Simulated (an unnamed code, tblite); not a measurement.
# SiO$_{2}$ with GFN1-xTB from a Python script

These are simulated results from tblite 0.8.0, not measurements. The cell began as a measured structure and was relaxed with r2SCAN in plane waves (unnamed code). All runs are without spin polarisation.

Space group P3_221 (No. 154), trigonal; a = 4.920 Å, c = 5.415 Å in the conventional setting, 12.61 Å³ an atom. Around Si lie 4 O at 1.61–1.62 Å; around O lie 2 Si at 1.61–1.62 Å.

tblite solves periodic systems at the zone centre alone, so the script builds a cluster of 2×2×2 conventional cells (72 atoms), which folds in a coarse mesh of k points.

run.py reads:

```python
import json
from ase import Atoms
from ase.build import make_supercell
from ase.units import Bohr, GPa, Hartree
from tblite.interface import Calculator

atoms = Atoms(['Si', 'Si', 'Si', 'O', 'O', 'O', 'O', 'O', 'O'],
              cell=[[4.91969665, 0.0, 0.0], [-2.45984832, 4.26058228, 0.0], [0.0, 0.0, 5.41535737]],
              scaled_positions=[[0.468896352, 0.0, 0.666666667], [0.0, 0.468896352, 0.333333333], [0.531103648, 0.531103648, 0.0], [0.413129362, 0.269153522, 0.784452033], [0.730846478, 0.14397584, 0.451118699], [0.85602416, 0.586870638, 0.117785366], [0.269153522, 0.413129362, 0.215547967], [0.14397584, 0.730846478, 0.548881301], [0.586870638, 0.85602416, 0.882214634]],
              pbc=True)
cluster = make_supercell(atoms, [[2, 0, 0], [0, 2, 0], [0, 0, 2]])
calc = Calculator('GFN1-xTB', cluster.numbers, cluster.positions / Bohr, lattice=cluster.cell[:] / Bohr, periodic=cluster.pbc)
calc.set('temperature', 0.02 / Hartree)
calc.set('max-iter', 150)
res = calc.singlepoint()
levels = res.get('orbital-energies') * Hartree
nv = round(res.get('orbital-occupations').sum() / 2)
cells = len(cluster) // len(atoms)
out = {'energy_per_cell': res.get('energy') * Hartree / cells, 'homo': levels[nv - 1], 'lumo': levels[nv],
       'stress': (-res.get('virial') * Hartree / cluster.get_volume() / GPa).tolist(), 'charges': res.get('charges')[:len(atoms)].tolist(), 'electrons': 2 * nv / cells}
json.dump(out, open('results.json', 'w'))
for key, value in out.items():
    print(key, value)
```

Command: `python run.py`.

What it printed:

```
------------------------------------------------------------
  cycle        total energy    energy error   density error
------------------------------------------------------------
      1     -256.3707608286  -2.5789351E+02   1.0308653E+00
      2     -264.2752951551  -7.9045343E+00   7.2849081E-01
      3     -271.9293824268  -7.6540873E+00   4.5095558E-01
      4     -274.9654419817  -3.0360596E+00   1.0691469E-01
      5     -275.4106211998  -4.4517922E-01   2.3242739E-02
      6     -275.4325915527  -2.1970353E-02   1.5637084E-03
      7     -275.4326441600  -5.2607312E-05   2.3363607E-04
      8     -275.4326465524  -2.3924151E-06   1.9598245E-05
      9     -275.4326465653  -1.2929206E-08   3.6177750E-06
------------------------------------------------------------

energy_per_cell -936.8630086752158
homo -19.131146114195126
lumo -10.062161077162182
stress [[11.699543982853642, -0.001519122792855402, -2.271646607170783e-05], [-0.0015191227928541553, 11.697729474673245, -2.171992497077317e-05], [-2.2716466070539178e-05, -2.1719924968244166e-05, 11.401274279766524]]
charges [0.47382135292737515, 0.47383073494207917, 0.4738503086319159, -0.23691300409965965, -0.23691515306656963, -0.23692026538120436, -0.23692301560791362, -0.23691525849916384, -0.2369108943971352]
electrons 48.0
```

The cycle table is in hartree for the whole cluster, and the lines after it are in eV (the energy for one cell). The printed stress is in GPa and positive in compression, and the pressure is its mean diagonal.

GFN1-xTB gives a gap of 9.07 eV. On the same cell, plane-wave PBE (unnamed code, 6×6×6 k points and the special points) gives a gap of 5.95 eV and r2SCAN a gap of 6.60 eV; on shared hosts these took about 13 and 31 core-seconds on the 9-atom cell. Semilocal gaps usually lie below measured ones. xTB was fitted to molecules, so gaps, charges and pressures of solids can be far off, and the gap also depends on the size of the cluster.

The same script was run on cells scaled at fixed shape and fractional coordinates:

| volume (Å³/atom) | energy (meV/atom) | pressure (GPa, positive in compression) | gap (eV) |
| --- | --- | --- | --- |
| 11.10 | 267.3 | 48.88 | 10.57 |
| 11.86 | 89.9 | 27.30 | 9.79 |
| 12.61 | 0.0 | 11.60 | 9.07 |
| 13.37 | -26.2 | 0.07 | 8.39 |
| 14.13 | -5.4 | -8.46 | 7.76 |

A Birch-Murnaghan fit puts the minimum at 13.37 Å³/atom, 6.0 % above the given cell, with a bulk modulus of 174 GPa at fixed shape.

xTB was fitted mostly to molecules, and a small cluster samples few k points, so gaps, pressures and kinks along a curve can be far from a solid's.
